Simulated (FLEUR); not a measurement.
**MoRh: equation of state with LDA**

MoRh:

```
Rh Mo
1.0
     2.79543    0.00000    0.00000
    -1.39772    2.42092    0.00000
     0.00000    0.00000    4.43737
Rh Mo
1 1
Cartesian
  0.0000 1.6139 0.0000
  0.0000 0.0000 2.2187
```

The cell comes from a database or a generator and needn't be the stable form of this composition.

```
Program                  : FLEUR MaX-R8.1 (later development tree)
Task                     : equation of state
Functional               : LDA
Potentials or basis      : all-electron
Basis                    : FLAPW
Kmax                     : 4.21 1/bohr
k mesh                   : 11 × 11 × 6
Occupations              : fermi-dirac, width 0.05 eV
Spin                     : no spin polarisation
Gmax                     : 13 1/bohr
Muffin-tin radii         : Rh 2.33, Mo 2.33 bohr
lmax                     : Rh 10, Mo 10
lnonsphr                 : Rh 10, Mo 10
Local orbitals a species : Rh 5, Mo 5
```

| Quantity | Value |
| --- | --- |
| Equilibrium volume | 14.04 Å³/atom (rough: see the caveat) |
| Bulk modulus at fixed shape and positions | 310 GPa (rough) |

Energy against volume, from the lowest point:
```
volume (Å³/atom)  energy (meV/atom)
          14.114               0.00
          14.414               8.99
          15.015              57.69
          15.616             139.77
          15.916             190.95
```

Caveat: the minimum lies near or beyond the end of the volumes run; the cell was scaled at fixed shape and fractional positions, which overstates the stiffness of a crystal with free parameters, most of all of layers and chains.
